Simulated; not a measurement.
Method: DFT PBE, scalar-relativistic, plane waves, PAW. Settings: cutoff 420 eV, Γ-centred meshes spaced at most about 0.3 Å⁻¹ (2π included), Gaussian smearing. No spin polarisation.

All energies are static (0 K, no zero-point motion).

Compare these two cells of Bi2Se3, each relaxed at this level.

A.

```yaml
crystal:
  lattice:
    - [2.09458, 1.20931, 10.50465]
    - [-2.09458, 1.20931, 10.50465]
    - [0.00000, -2.41862, 10.50465]
  atoms:
    - { symbol: Bi, position: [0.39525, 0.39525, 0.39525] }
    - { symbol: Bi, position: [0.60475, 0.60475, 0.60475] }
    - { symbol: Se, position: [0.00000, 0.00000, 0.00000] }
    - { symbol: Se, position: [0.22185, 0.22185, 0.22185] }
    - { symbol: Se, position: [0.77815, 0.77815, 0.77815] }
```

B.

```yaml
crystal:
  lattice:
    - [12.61186, 0.00000, 0.00000]
    - [0.00000, 4.16083, 0.00000]
    - [0.00000, 0.00000, 11.60084]
  atoms:
    - { symbol: Bi, position: [0.52325, 0.25000, 0.16902] }
    - { symbol: Bi, position: [0.97675, 0.75000, 0.66902] }
    - { symbol: Bi, position: [0.02325, 0.25000, 0.33098] }
    - { symbol: Bi, position: [0.47675, 0.75000, 0.83098] }
    - { symbol: Bi, position: [0.64743, 0.75000, 0.46217] }
    - { symbol: Bi, position: [0.85257, 0.25000, 0.96217] }
    - { symbol: Bi, position: [0.14743, 0.75000, 0.03783] }
    - { symbol: Bi, position: [0.35257, 0.25000, 0.53783] }
    - { symbol: Se, position: [0.62616, 0.75000, 0.04770] }
    - { symbol: Se, position: [0.87384, 0.25000, 0.54770] }
    - { symbol: Se, position: [0.12616, 0.75000, 0.45230] }
    - { symbol: Se, position: [0.37384, 0.25000, 0.95230] }
    - { symbol: Se, position: [0.71120, 0.25000, 0.30592] }
    - { symbol: Se, position: [0.78880, 0.75000, 0.80592] }
    - { symbol: Se, position: [0.21119, 0.25000, 0.19408] }
    - { symbol: Se, position: [0.28880, 0.75000, 0.69408] }
    - { symbol: Se, position: [0.44963, 0.75000, 0.36432] }
    - { symbol: Se, position: [0.05037, 0.25000, 0.86432] }
    - { symbol: Se, position: [0.94963, 0.75000, 0.13568] }
    - { symbol: Se, position: [0.55037, 0.25000, 0.63568] }
```

**Question.** Which would you expect to be lower, and how large is the difference?

**Answer.** A is lower, by 27 meV/atom. A has the tetradymite type, space group R-3m (No. 166), 31.9 Å³/atom and a gap of 0.70 eV on its mesh; B has space group Pnma (No. 62), 30.4 Å³/atom and a gap of 1.08 eV. Counting Se atoms around Bi (those within 1.25 times the shortest such distance or 1.15 times the sum of covalent radii, 1.27 where that leaves under three; a plus sign parts nearer from farther groups; a slash parts the counts of unlike sites), A has Bi 6 and B has Bi 3+2/3+3. In A, Bi has 3 Se at 2.88 Å and 3 Se at 3.11 Å; around Se on a site of symmetry -3m lie 6 Bi at 3.11 Å; Se on a site of symmetry 3m is surrounded by 3 Bi at 2.88 Å. In B, around Bi on its first site lie 3 Se at 2.83–2.85 Å and 3 Se at 3.14–3.21 Å; Bi on its second site is surrounded by 3 Se at 2.74–2.87 Å and 2 Se at 3.14 Å; Se on its first site has 2 Bi at 2.83 Å and 1 Bi at 3.14 Å; 2 more sites not described. Origin: A, reached from a cell as deposited in COD, among other starts; B, reached from a cell from COD that may be a prediction.

No dispersion correction is applied, so the spacing and binding between layers, chains or molecules are poorly described (R-3m, Pnma), and this can change margins and order among such cells. Spin–orbit coupling, which can matter for Bi, is left out. Kohn–Sham gaps at this level usually fall short of measured ones. The missing spin–orbit coupling can work the other way here.
